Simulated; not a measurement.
# LaRhGe3 (LaGe3Rh-type): bands and what follows from them

Aim: the bands of LaRhGe3 (LaGe3Rh-type) near the Fermi level, with what follows from them: the Fermi surface and transport coefficients.

Computed with an electronic-structure code (DFT PBEsol, scalar-relativistic, plane waves, PAW, unless a step's input says otherwise).

1 further run of the same task is left out (set aside as unsound or not needed).

### Step 1. The system as given

Symmetry: I4mm, No. 107, tetragonal system. Conventional cell: a = 4.432 Å, b = 4.432 Å, c = 10.101 Å, α = 90.00°, β = 90.00°, γ = 90.00°. Around Ge (site symmetry 2mm) lie 2 Rh at 2.45 Å and 2 Ge at 2.73 Å. Ge (site symmetry 4mm) is surrounded by 1 Rh at 2.41 Å and 4 Ge at 2.73 Å. Around La (site symmetry 4mm) lie 12 Ge at 3.23 to 3.46 Å and 5 Rh at 3.43 to 3.53 Å. Around Rh (site symmetry 4mm) lie 5 Ge at 2.41 to 2.45 Å.

Structure file:

```cif
data_structure
_symmetry_space_group_name_H-M 'I4mm'
_symmetry_Int_Tables_number 107
_cell_length_a 4.4322
_cell_length_b 4.4322
_cell_length_c 10.1013
_cell_angle_alpha 90.000
_cell_angle_beta 90.000
_cell_angle_gamma 90.000
_cell_volume 198.43
loop_
_atom_site_label
_atom_site_type_symbol
_atom_site_symmetry_multiplicity
_atom_site_Wyckoff_symbol
_atom_site_fract_x
_atom_site_fract_y
_atom_site_fract_z
_atom_site_occupancy
Ge1 Ge 4 b 0.50000 0.00000 0.34193 1
Ge2 Ge 2 a 0.00000 0.00000 0.00038 1
La1 La 2 a 0.50000 0.50000 0.07868 1
Rh1 Rh 2 a 0.00000 0.00000 0.23888 1
```

The cell is the database one, not relaxed. An earlier run on this cell at PBEsol gave -2.48 GPa at 19.843 Å³/atom (10×10×10 mesh), no gap.

### Step 2. Bands on a fine mesh, Fermi surface

Contents of input.yaml:

```yaml
crystal:
  lattice:
    - [-2.2160951851, 2.2160951851, 5.0506529644]
    - [2.2160951851, -2.2160951851, 5.0506529644]
    - [2.2160951851, 2.2160951851, -5.0506529644]
  atoms:
    - { symbol: Ge, position: [0.34192515, 0.84192515, 0.5] }
    - { symbol: Ge, position: [0.84192515, 0.34192515, 0.5] }
    - { symbol: Ge, position: [0.00037862, 0.00037862, 0.0] }
    - { symbol: La, position: [0.57868442, 0.57868442, 0.0] }
    - { symbol: Rh, position: [0.23887923, 0.23887923, 0.0] }
basis:
  ecutwfc: 420
  ecutrho_ratio: 4
kpoints:
  mp_grid: { grid: [10, 10, 10] }
hamiltonian:
  xc: pbesol
scf:
  occupations: { method: gaussian, width: 0.05 }
output:
  forces: true
  stress: true
  eigenvalues: true
  eigenstates:
    nscf_kmesh: { grid: [14, 14, 14] }
    de_dk: true
    e_range: [-2.5, 2.5]
  write_density: true
  write_potential: true
  elf: true
  volumetric_format: npy
```

Command:

```bash
$ dft run input.yaml --threads 8 --pin off --max-ram 15360MiB --backend cpu --events-out ev --progress --plain --runs-dir out
```

The log of the run:

```text
Warning: RAYON_NUM_THREADS=8 ignored (pool sized by the plan → 8); use --threads N
Engine: dft, x86_64-unknown-linux-gnu
Pseudopotentials: kind: paw
Pseudopotential: Ge, paw, valence charge 14, recommended cutoff 420 eV (normal), Ge.paw
Pseudopotential: La, paw, valence charge 11, recommended cutoff 420 eV (normal), La.paw
Pseudopotential: Rh, paw, valence charge 17, recommended cutoff 420 eV (normal), Rh.paw
Functional definition: PBEsol
  exchange = pbesol_x
  correlation = pbesol_c
Crystal: 5 atoms, lattice volume = 99.217 Å³
Basis set: ecut = 420 eV, 1961 PW (Γ), exchange–correlation on 80×80×80 points (8 copies of the dense FFT grid, shifted against one another)
Bands: 42, of which v1, the nominal top of the filled ones, is band 35 counted from 1 (34 counted from 0)
Symmetry: 8 space group operations
Space group: I4mm (ITA 107), of the structure as read, at distance tolerance 4.6e-5 Å
k-points: 102 of 1000 (time reversal used)
Non-local potential: Ge, projectors of the file, l = 0: 2, l = 1: 2, l = 2: 3, l = 3: 1
Non-local potential: La, projectors of the file, l = 0: 3, l = 1: 2, l = 2: 2, l = 3: 3
Non-local potential: Rh, projectors of the file, l = 0: 3, l = 1: 2, l = 2: 2, l = 3: 1
PAW form: soft (Blöchl's): semilocal exchange-correlation on the pseudo side does not see the compensation charge
PAW frozen core: Ge, regenerated for the run's functional, and the local potential with it (the file was generated under x = pbe(κ = 0.804, μ = 0.2195149727645171), c = pbe(β = 0.06672455060314922))
PAW frozen core: La, regenerated for the run's functional, and the local potential with it (the file was generated under x = pbe(κ = 0.804, μ = 0.2195149727645171), c = pbe(β = 0.06672455060314922))
PAW frozen core: Rh, regenerated for the run's functional, and the local potential with it (the file was generated under x = pbe(κ = 0.804, μ = 0.2195149727645171), c = pbe(β = 0.06672455060314922))
PAW one-centre angular grid: Ge, 590 points (default); XC on 64 Gauss nodes
PAW one-centre angular grid: La, 590 points (default); XC on 64 Gauss nodes
PAW one-centre angular grid: Rh, 590 points (default); XC on 64 Gauss nodes
Initial density: superposition of atomic densities (neutral atoms: chi_scale 0, normalization atom), corrected by the library's trained network
Initial wavefunctions: pseudopotential atomic-orbital guess
Functional: x = pbesol(κ = 0.804, μ = 0.12345679012345678), c = pbesol(β = 0.046)
SCF iter   1: F=—  HF=-25264.590179 eV  |F-HF|=—  |Δ(HF+E_count)|=         —  Δρ=6.88e-3  dr2=6.46e-2  ethr=1.77e-3  ⟨swp⟩=5.7  Hψ=14201  notcnv=0
preconditioner: auto → Kerker (q_TF=auto, 2.574 Å⁻¹)  [metal: Δε(μ)=0.018 eV  Ē_g=17.160 eV  σ=0.050 eV  W_gap=0.20  n_scr=32 (ndim 8)  ℏωp=28.9 eV  f_vac=0.000  D(μ)=1.83/eV (n_scr^D=10)]
SCF iter   2: F=—  HF=-25264.583518 eV  |F-HF|=—  |Δ(HF+E_count)|=   6.66e-3  Δρ=2.97e-3  dr2=1.00e-2  ethr=9.23e-5  ⟨swp⟩=2.1  Hψ=8593  notcnv=0  defer=220
SCF iter   3: F=—  HF=-25264.582766 eV  |F-HF|=—  |Δ(HF+E_count)|=   7.51e-4  Δρ=1.44e-3  dr2=1.69e-3  ethr=1.43e-5  ⟨swp⟩=2.0  Hψ=5642  notcnv=0  defer=220
SCF iter   4: F=—  HF=-25264.582716 eV  |F-HF|=—  |Δ(HF+E_count)|=   5.03e-5  Δρ=2.65e-4  dr2=1.37e-4  ethr=2.41e-6  ⟨swp⟩=2.0  Hψ=5420  notcnv=0  defer=220
SCF iter   5: F=—  HF=-25264.582676 eV  |F-HF|=—  |Δ(HF+E_count)|=   4.05e-5  Δρ=1.50e-4  dr2=2.48e-5  ethr=1.95e-7  ⟨swp⟩=2.0  Hψ=7486  notcnv=0  defer=220
SCF iter   6: F=—  HF=-25264.582672 eV  |F-HF|=—  |Δ(HF+E_count)|=   3.19e-6  Δρ=3.98e-5  dr2=2.02e-6  ethr=3.54e-8  ⟨swp⟩=2.0  Hψ=7187  notcnv=0  defer=220
SCF iter   7: F=—  HF=-25264.582673 eV  |F-HF|=—  |Δ(HF+E_count)|=   3.14e-7  Δρ=1.68e-5  dr2=4.36e-7  ethr=2.88e-9  ⟨swp⟩=2.0  Hψ=7207  notcnv=0  defer=220
SCF iter   8: F=—  HF=-25264.582673 eV  |F-HF|=—  |Δ(HF+E_count)|=   7.18e-8  Δρ=3.87e-6  dr2=2.15e-8  ethr=6.23e-10  ⟨swp⟩=2.0  Hψ=6768  notcnv=0  defer=220
SCF iter   9: F=—  HF=-25264.582673 eV  |F-HF|=—  |Δ(HF+E_count)|=   2.56e-9  Δρ=2.12e-6  dr2=4.56e-9  ethr=3.08e-11  ⟨swp⟩=2.1  Hψ=7500  notcnv=0  defer=220
SCF iter  10: F=—  HF=-25264.582673 eV  |F-HF|=—  |Δ(HF+E_count)|=   3.25e-9  Δρ=8.26e-7  dr2=5.83e-10  ethr=6.51e-12  ⟨swp⟩=2.5  Hψ=7405  notcnv=0  defer=220
SCF iter  11: F=—  HF=-25264.582673 eV  |F-HF|=—  |Δ(HF+E_count)|=  1.06e-10  Δρ=2.24e-7  dr2=4.44e-11  ethr=1.00e-12  ⟨swp⟩=2.1  Hψ=7218  notcnv=0  defer=218
SCF iter  12: F=—  HF=-25264.582673 eV  |F-HF|=—  |Δ(HF+E_count)|=    0.00e0  Δρ=9.71e-8  dr2=1.14e-11  ethr=1.00e-12  ⟨swp⟩=11.3  Hψ=22147  notcnv=0
SCF iter  13: F=-25264.582673 eV  HF=-25264.582673 eV  |F-HF|=1.46e-11  |Δ(HF+E_count)|=    0.00e0  Δρ=3.70e-8  dr2=1.43e-12  ethr=1.00e-12  ⟨swp⟩=5.0  Hψ=18952  notcnv=0
SCF 1 converged in 13 iterations: F = -25264.582673 eV  dr2 = 1.43e-12
NSCF: frozen V_eff on 244 k-points
SCF converged after 13 iterations
Free energy (F): -25264.582673 eV
Harris-Foulkes:  -25264.582673 eV  (|F-HF|=1.46e-11)
Internal energy: -25264.580463 eV  (E = F + TS)
E sigma→0 (E₀):  -25264.581568 eV
Entropy (-TS):   -0.002210 eV (-0.442 meV/atom)
Fermi energy:    13.533792 eV
--- Per-component energies (eV) ---
  E_band       = -489.264465
  E_kinetic    = 1103.175827
  E_local      = -9540.720258  (includes V_loc(G=0)·N_el)
  E_nonlocal   = 1712.754451
  E_hartree    = 4066.248568
  E_xc         = -586.513981
  E_vxc        = -622.869936  (∫ρ·V_xc dr)
  E_paw        = -14789.011901  (= ΣΔE_a)
  E_vpaw       = -1274.103391  (= ΣTr[D̂ρ^β])
  E_aug_tail   = 0.001738  (compensation charges beyond the density's cutoff)
  E_ewald      = -7233.714425
  E_core_change = 3.199518  (= ΣΔE_core)
  E_smearing   = -0.002210  (= −TS)
  E_closure    = -0.000000  (closes the sum)
  Σ components = -25264.582673   (vs F -25264.582673, Δ=0.00e0)
--- Forces (eV/Å), atoms counted from 1 ---
  atom   1  Ge     0.00000000     0.00000000    -0.07211281
  atom   2  Ge    -0.00000000     0.00000000    -0.07211281
  atom   3  Ge    -0.00000000    -0.00000000     0.06988937
  atom   4  La     0.00000000     0.00000000     0.03202361
  atom   5  Rh     0.00000000     0.00000000     0.04231306
  max |Σ_I F_I| component: 4.22e-7 eV/Å
--- Stress (GPa, compression-positive) ---
       -2.426400       0.000000      -0.000000
        0.000000      -2.426400       0.000000
       -0.000000      -0.000000      -2.586044
  P = ⅓ Tr σ = -2.4796 GPa (-24.796 kbar)
--- Band table (eV; the first three rows and the last of 102) ---
  k-point 0: bands = ["-64.9177", "-32.8841", "-32.8841", "-32.8711", "-19.1767", "-11.0623", "-11.0523", "-11.0300", "-11.0300", "-11.0215", "-10.9470", "-10.9459", "-10.9333", "-10.9296", "-10.9296", "-10.8892", "-10.8582", "-10.8481", "-10.8336", "-10.8336", "-3.0143", "-2.8513", "-2.8513", "1.6857", "6.3069", "6.4107", "8.9163", "8.9163", "10.1209", "10.4459", "10.9172", "11.0793", "12.0308", "12.0308", "13.6478", "13.6478", "14.4282", "14.8342", "15.4286", "15.4515", "15.4515", "15.5925"]
  k-point 1: bands = ["-64.9177", "-32.8843", "-32.8843", "-32.8710", "-19.1746", "-11.0613", "-11.0474", "-11.0303", "-11.0282", "-11.0233", "-10.9510", "-10.9452", "-10.9334", "-10.9323", "-10.9291", "-10.8882", "-10.8587", "-10.8495", "-10.8339", "-10.8334", "-3.0094", "-2.8836", "-2.8710", "1.8598", "6.1207", "6.3089", "8.7234", "9.0491", "10.3211", "10.7926", "10.8076", "11.0087", "12.1235", "12.2296", "12.7291", "13.2587", "14.8564", "15.0167", "15.4260", "15.4272", "15.4577", "15.6057"]
  k-point 2: bands = ["-64.9176", "-32.8846", "-32.8846", "-32.8708", "-19.1694", "-11.0591", "-11.0340", "-11.0330", "-11.0264", "-11.0242", "-10.9649", "-10.9427", "-10.9394", "-10.9304", "-10.9270", "-10.8861", "-10.8588", "-10.8524", "-10.8355", "-10.8335", "-3.0045", "-2.9467", "-2.9221", "2.3357", "5.5629", "6.2144", "8.5687", "9.3233", "10.2640", "10.5175", "10.9172", "11.3405", "11.7679", "12.1459", "12.5403", "13.3284", "15.0080", "15.2634", "15.3697", "15.4349", "15.4769", "15.6143"]
  k-point 101: bands = ["-64.9177", "-32.8841", "-32.8841", "-32.8711", "-19.1752", "-11.0632", "-11.0520", "-11.0302", "-11.0302", "-11.0212", "-10.9459", "-10.9439", "-10.9350", "-10.9295", "-10.9295", "-10.8895", "-10.8573", "-10.8494", "-10.8331", "-10.8331", "-3.1514", "-2.8597", "-2.8597", "2.4307", "5.2353", "6.2062", "9.3618", "9.3618", "9.3960", "10.9548", "11.2012", "11.2012", "11.3956", "13.3506", "14.4440", "14.4440", "14.5606", "14.8752", "15.2334", "15.4071", "15.4814", "15.4814"]
--- Fermi surface from the table of eigenstates, both spin states counted (twice the sheets' area in a run without spin) ---
  How far the three rows differ hints at the mesh's error and does not bound it.
  reading                E - E_F (eV)   area (Å⁻²)  resistivity times mean free path along x, y, z (Ω·m²), under one mean free path over the surface
  by tetrahedra               -0.0130       15.137  2.1956e-15  2.1956e-15  1.7407e-15
  by the states' slopes       -0.0171       15.407  2.0200e-15  2.0200e-15  1.9164e-15
  on every second point       -0.0199       13.386  2.6068e-15  2.6068e-15  1.8304e-15
```

It took 33 s on 8 threads of AMD EPYC (Zen 3), shared host; peak memory 1.1 GiB.

Read off: volume 19.843 Å³/atom, pressure -2.48 GPa, no gap.

Bands that cross the Fermi level on the 14×14×14 mesh (edges cut at 2.5 eV from it):

```tsv
spin	band	lowest (eV)	highest (eV)
both	34	-2.13	0.30
both	35	-1.61	0.93
both	36	-0.88	1.68
```

The maps below are laid out on this run's own conventional cell (a, b, c = 4.432, 4.432, 10.101 Å).

Density in a lattice plane of the grid's cell (edges 4.43 and 10.10 Å, at 0.000 of the third edge), which holds Ge and La and Rh.

Ten even steps from ' ' (0.05 e/Å³) to '@' (56.56 e/Å³):
```
                    
                    
        ..%%..      
          ..        
                    
                    
                    
                    
                    
                    
                    
                    
        ..%%..      
          ..        
::..              ..
..                  
                    
                    
..                  
@@..              ..
```
Columns run along the first of these edges and rows up along the second, over one cell in 10 and 20 even steps from the bottom left corner. Atoms in the plane (fractional): Ge at (0.50, 0.34), Ge at (0.50, 0.84), Ge at (0.00, 0.00), La at (0.00, 0.58), Rh at (0.00, 0.24).

ELF in the same plane.

Ten even steps from '0' (0.02) to '9' (0.84):
```
1356666653
4555323555
3333000333
1134202431
0024555420
5311454113
9960111069
0692000296
1792010297
9951353159
3213666312
3345424543
3344000443
7535202535
9844555448
8733555337
4323212323
5554101455
1355212553
3046555640
```
Columns run along the first of these edges and rows up along the second, over one cell in 10 and 20 even steps from the bottom left corner. Atoms in the plane (fractional): Ge at (0.50, 0.34), Ge at (0.50, 0.84), Ge at (0.00, 0.00), La at (0.00, 0.58), Rh at (0.00, 0.24).

Both are smooth fields of the valence electrons: close to the nuclei they are not physical.

Outside the cores ELF peaks at 0.60 beside Ge, off the lines to its neighbours, 1.3 Å from Ge; 0.47 on the Ge–Rh line, 1.0 Å from Ge.

(Part 1 of 2 ends here.)
